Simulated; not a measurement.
A first try at a single point of SnO, space group Cmc2_1, using the program's Python interface.

`scf_sno.py`:
```python
"""Single point of SnO."""

from pathlib import Path
import itertools
import logging
import sys

import dft
import matplotlib.pyplot as plt
import numpy as np

logging.basicConfig(stream=sys.stdout, format="%(levelname)s %(message)s")
log = logging.getLogger("dft_job")
log.setLevel(logging.INFO)


def main() -> None:
    lattice = dft.Lattice.of(
        (2.5, -2.86, 0.0),
        (2.5, 2.86, 0.0),
        (0.0, 0.0, 11.12),
    )
    sites = [
        ("Sn", (0.0, 0.0, 0.0)),
        ("Sn", (0.0, 0.0, 0.5)),
        ("Sn", (0.559, 0.441, 0.254)),
        ("Sn", (0.441, 0.559, 0.754)),
        ("O", (0.93, 0.43, 0.38)),
        ("O", (0.07, 0.57, 0.88)),
        ("O", (0.57, 0.07, 0.38)),
        ("O", (0.43, 0.93, 0.88)),
    ]
    sno = dft.Crystal(lattice=lattice)
    for symbol, position in sites:
        sno = sno.atom(symbol, position)

    # functional, basis and sampling
    base = (
        sno.calculation()
        .functional("r2scan")
        .basis(21 * dft.Ha)
        .kpoints(density=2.3)
        .occupations(dft.OccupationsMethod.FIXED)
        .density()
        .electron_localization_function()
        .output_files(volumetric_format="npy")
    )
    out = base.run(threads=1, pin="off")
    data = out.report

    energy = data["free_energy_ev"]
    log.info("SnO: {:.6f} eV = {:.6f} Ry = {:.6f} Ha".format(energy, energy / 13.605693, energy / 27.211386))
    log.info("Fermi level {:.4f} eV, {} k-points, {} symmetry operations".format(data["fermi_energy_ev"], data["n_kpoints"], data["n_symmetry_ops"]))

    # ELF is 0.5 in a uniform gas and nears 1 where pairs localise
    folder = Path(out.write_results("elf"))
    elf = np.load(folder / "elf.npy")
    peak = np.unravel_index(elf.argmax(), elf.shape)
    print(f"largest ELF {elf.max():.3f} at grid fractions", np.round(np.array(peak) / elf.shape, 3))
    for level in (0.2, 0.5, 0.7, 0.8, 0.9):
        log.info(f"share of the cell with ELF over {level}: {np.mean(elf > level):.3f}")

    # valence electrons inside a sphere about each atom
    rho = out.density()
    total = sum(channel.density_e_per_ang3 for channel in rho.channels[:2])
    grid_cell = np.asarray(rho.fft_grid_basis) @ out.lattice.cell_ang
    mesh = np.stack(np.meshgrid(*[np.arange(n) / n for n in rho.dims], indexing="ij"), axis=-1)
    for site in out.lattice.sites:
        offset = mesh - site.position_ang @ np.linalg.inv(grid_cell)
        offset -= offset.round()
        distance = np.min([np.linalg.norm((offset + shift) @ grid_cell, axis=-1) for shift in itertools.product((-1, 0, 1), repeat=3)], axis=0)
        inside = [total[distance < radius].sum() * rho.cell_volume_ang3 / total.size for radius in (0.8, 1.0, 1.2)]
        print(site.symbol, "electrons within 0.8, 1.0, 1.2 A:", np.round(inside, 2))

    field = sum(channel.density_e_per_ang3 for channel in out.density().channels[:2])
    fig, ax = plt.subplots(figsize=(4, 3.4))
    shown = ax.imshow(np.log10(np.clip(field[:, :, 0].T, 1e-3, None)), origin="lower", extent=(0, 1, 0, 1))
    fig.colorbar(shown, label="log10 density (e/A^3)")
    ax.set(xlabel="fraction of grid vector 1", ylabel="fraction of grid vector 2")
    fig.savefig("density_plane.png", dpi=100)
    log.info(f"plane through the origin: {field[:, :, 0].min():.4f} to {field[:, :, 0].max():.4f} e/A^3")


if __name__ == "__main__":
    main()
```

Output of `python scf_sno.py`:
```text
RunWarning: iter 1: σ=0 fill of 40 bands saw a band overlap (occupied 8.3973 eV > unoccupied 8.3337 eV) — on an unconverged iterate often a transient of an unconverged empty band; one that stands at the close is told there (band_overlap_at_count); if the run fails to converge, the spectrum is likely genuinely metallic at σ=0 — use a smearing of finite width or the tetrahedron method (which not every kind of run takes: see the entry of scf.occupations.method in the input reference), with at [...]
RunWarning: the bands overlap at the fill by count (40 filled at each k-point of a channel): the highest filled level, 8.760839 eV at k-index 10, stands 0.3092 eV over the lowest empty one, 8.451604 eV at k-index 13, so that a fill of the lowest levels lies lower and no gap is reported. A metal, or a carrier in a host's bands, wants a smearing of finite width or the tetrahedron method (`scf.occupations.method`). A defect's level that its images broaden is meant whole, and this fill is then the [...]
INFO SnO: -26421.109829 eV = -1941.915772 Ry = -970.957886 Ha
INFO Fermi level 8.7608 eV, 14 k-points, 4 symmetry operations
largest ELF 0.840 at grid fractions [0.4   0.067 0.856]
INFO share of the cell with ELF over 0.2: 0.489
INFO share of the cell with ELF over 0.5: 0.161
INFO share of the cell with ELF over 0.7: 0.059
INFO share of the cell with ELF over 0.8: 0.020
INFO share of the cell with ELF over 0.9: 0.000
Sn electrons within 0.8, 1.0, 1.2 A: [ 8.66 10.14 11.21]
Sn electrons within 0.8, 1.0, 1.2 A: [ 8.66 10.14 11.21]
Sn electrons within 0.8, 1.0, 1.2 A: [ 8.62 10.17 11.29]
Sn electrons within 0.8, 1.0, 1.2 A: [ 8.62 10.17 11.29]
O electrons within 0.8, 1.0, 1.2 A: [4.91 5.97 6.94]
O electrons within 0.8, 1.0, 1.2 A: [4.91 5.97 6.94]
O electrons within 0.8, 1.0, 1.2 A: [4.91 5.97 6.94]
O electrons within 0.8, 1.0, 1.2 A: [4.91 5.97 6.94]
INFO plane through the origin: 0.0143 to 16.6408 e/A^3
```
(Warnings from the package without file and line, shortened.)

The script ran to its end, but the result can't be trusted. Why?

The fault: fixed occupations, though the bands overlap at this level of theory. Mended:

```diff
--- before
+++ after
@@ -42,3 +42,3 @@
         .kpoints(density=2.3)
-        .occupations(dft.OccupationsMethod.FIXED)
+        .occupations("fermi_dirac", width=0.1)
         .density()
```

With that change:

Running `python scf_sno.py` prints:
```text
INFO SnO: -26421.189546 eV = -1941.921631 Ry = -970.960816 Ha
INFO Fermi level 8.7925 eV, 14 k-points, 4 symmetry operations
largest ELF 0.841 at grid fractions [0.5   0.167 0.411]
INFO share of the cell with ELF over 0.2: 0.490
INFO share of the cell with ELF over 0.5: 0.161
INFO share of the cell with ELF over 0.7: 0.059
INFO share of the cell with ELF over 0.8: 0.020
INFO share of the cell with ELF over 0.9: 0.000
Sn electrons within 0.8, 1.0, 1.2 A: [ 8.66 10.14 11.21]
Sn electrons within 0.8, 1.0, 1.2 A: [ 8.66 10.14 11.21]
Sn electrons within 0.8, 1.0, 1.2 A: [ 8.62 10.17 11.29]
Sn electrons within 0.8, 1.0, 1.2 A: [ 8.62 10.17 11.29]
O electrons within 0.8, 1.0, 1.2 A: [4.9  5.97 6.93]
O electrons within 0.8, 1.0, 1.2 A: [4.9  5.97 6.93]
O electrons within 0.8, 1.0, 1.2 A: [4.9  5.97 6.93]
O electrons within 0.8, 1.0, 1.2 A: [4.9  5.97 6.93]
INFO plane through the origin: 0.0142 to 16.6404 e/A^3
```

Notes:
- Total energies depend on the potentials; only differences at equal settings carry meaning. A total without «per atom» is that of the cell as typed.
- For a metal this k-point mesh is coarse: on a finer one energies can move by several to tens of meV an atom and pressures by half a GPa or more, differences at one mesh by less.
- An absolute Fermi energy rests on an arbitrary zero of the periodic potential and has no direct meaning.
- Grid values close to the nuclei reflect the PAW or pseudopotential construction, not the all-electron fields.
- The starting cell is as deposited in a crystallographic database; the results hold for this polymorph, which needn't be the stable one.
- Finished in 22 s on 1 thread of Arm Neoverse V2 (shared host), peak memory 0.74 GiB.

(Lines on the test bed's own set-up are left out of the output.)
